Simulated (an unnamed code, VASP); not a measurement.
This is a calculation of Ti2C for VASP 6.6.1.

Contents of INCAR:

```
PREC     = Accurate       # precision mode
ENCUT    = 520            # plane-wave cutoff, eV
EDIFF    = 1E-7           # SCF threshold, eV
ISMEAR   = -1             # smearing method
SIGMA    = 0.05           # smearing width, eV
LREAL    = F              # projectors in reciprocal space
LASPH    = T              # aspherical terms in the spheres
NELM     = 100            # most SCF steps
ALGO     = Normal         # electronic algorithm
ISIF     = 2              # what is computed and relaxed
LWAVE    = F              # write WAVECAR
LCHARG   = F              # write CHGCAR
GGA      = PE             # functional
NBANDS   = 21             # bands
```

The input KPOINTS:

```
Automatic mesh
0
Gamma
  10 10 10
```

The input POSCAR:

```
Ti2C
1.0
    1.5609728505      0.9012280954      4.8771161940
   -1.5609728505      0.9012280954      4.8771161940
    0.0000000000     -1.8024561909      4.8771161940
Ti C
2 1
Direct
    0.7545021700      0.7545021700      0.7545021700
    0.2454978300      0.2454978300      0.2454978300
    0.5000000000      0.5000000000      0.5000000000
```

Potentials or basis: VASP PAW PBE potentials, release 64 (Ti_sv, C).

Command:

```bash
$ cat potpaw_PBE.64/Ti_sv/POTCAR potpaw_PBE.64/C/POTCAR > POTCAR
$ mpirun -np 1 vasp_std > vasp.out
```

Task: Translate it to the unnamed code. Potentials there: unnamed-code PAW.

Result: As run (the cutoff follows the program's own potentials):

Contents of input.yaml:

```yaml
crystal:
  lattice:
    - [1.5609728505, 0.9012280954, 4.877116194]
    - [-1.5609728505, 0.9012280954, 4.877116194]
    - [0.0, -1.8024561909, 4.877116194]
  atoms:
    - { symbol: Ti, position: [0.75450217, 0.75450217, 0.75450217] }
    - { symbol: Ti, position: [0.24549783, 0.24549783, 0.24549783] }
    - { symbol: C, position: [0.5, 0.5, 0.5] }
hamiltonian:
  xc: pbe
  pseudopotentials: { kind: paw }
kpoints:
  mp_grid: { grid: [10, 10, 10] }
scf:
  occupations: { method: fermi_dirac, width: 0.05 }
output:
  forces: true
  stress: true
  eigenvalues: true
```

Potentials or basis: unnamed-code PAW.

Launch:

```sh
$ dft run input.yaml --threads 2 --pin off --max-ram 5120MiB --backend cpu --events-out ev --progress --plain --runs-dir out
```

Both were run:

|  | VASP | unnamed code | unnamed code less VASP |
| --- | --- | --- | --- |
| gap on the k mesh at the Fermi level (eV) | none | none | - |
| pressure (GPa) | -6.0 | -6.1 | -0.14 |
| largest component of the traceless stress (GPa) | 0.39 | 0.42 | +0.028 |
| rms of the force components (eV/Å) | 0.167 | 0.180 | +0.0130 |

Atom by atom the forces differ by 0.013 eV/Å (rms over components). A gap of «none» marks a metal or a gap that the smearing closes. With one functional, cell and mesh, what is left measures potentials, basis and numerics.

How long it took:

- unnamed code: 1.9 s of wall time on 2 threads of an Arm Neoverse V2, started by `dft run input.yaml --threads 2 --pin off --max-ram 5120MiB --backend cpu --events-out ev --progress --plain --runs-dir out`.

Each run was timed once on a shared host, so it is rough. A time includes anything else that the run computed. The unnamed code was a development build. These times show the scale of the cost.
